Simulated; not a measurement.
**BaFeO3 under changes of volume**

One of the cells (12.993 Å³/atom); the others are scaled copies at fixed shape and fractional positions:

```
Ba Fe O
1.0
     4.02000    0.00000    0.00000
     0.00000    4.02000    0.00000
     0.00000    0.00000    4.02000
Ba Fe O
1 1 3
Direct
  0.00000 0.00000 0.00000
  0.50000 0.50000 0.50000
  0.50000 0.00000 0.50000
  0.00000 0.50000 0.50000
  0.50000 0.50000 0.00000
```

```yaml
Program: an electronic-structure code
Functional: LDA
Potentials_or_basis: all-electron LAPW, scalar-relativistic
Cutoff: 375 eV (chosen from the basis error)
Basis_error_allowed: 0.002 eV/atom
k_mesh: 7 × 7 × 7
Occupations: fermi-dirac, width 0.05 eV
Spin: collinear spin, ferromagnetic start
Starting_moments: "[0.0, 3.0, 0.0, 0.0, 0.0] μB"
```

```tsv
volume (Å³/atom)	energy over the lowest point (meV/atom)	pressure (GPa)	moment (μB per cell)
12.213	0.00	-10.4	3.74
12.473	18.50	-12.9	3.79
12.733	?	?	?
12.993	67.44	-17.2	3.83
13.253	96.80	-19.0	3.85
13.513	128.93	-20.6	3.86
13.773	163.48	-21.9	3.88
```

What does the run at 12.733 Å³/atom give?

Energy over the lowest point 41.16 meV/atom; pressure -15.2 GPa; moment 3.82 μB per cell.

Worked out: A Birch-Murnaghan fit of order 3 (a polynomial in V^(-2/3)) to the other rows has no minimum within the range. It gives 41.16 meV/atom at 12.733 Å³/atom, against the run's 41.16, and -dE/dV = -15.1 GPa, against -15.2. A parabola through the other rows of the moment, of slope 0.1 μB per Å³/atom there, gives 3.81 μB, against the run's 3.82.

Energies are extrapolated to zero smearing.

Caveats: a cell with one magnetic atom can't hold antiferromagnetic order, which such compounds often take.

Time and hardware: 7 timed runs behind this (LDA single point; inputs of 5 atoms) needed 52 to 75 s of wall time each (median 55 s), on 4 threads of Intel Xeon at 2.5 GHz (Skylake/Cascade Lake). Launch command: `dft run input.yaml --threads 4 --pin off --max-ram 14336MiB --backend cpu --events-out ev --progress --plain --runs-dir out`. The hosts were shared, and the program was a development build.
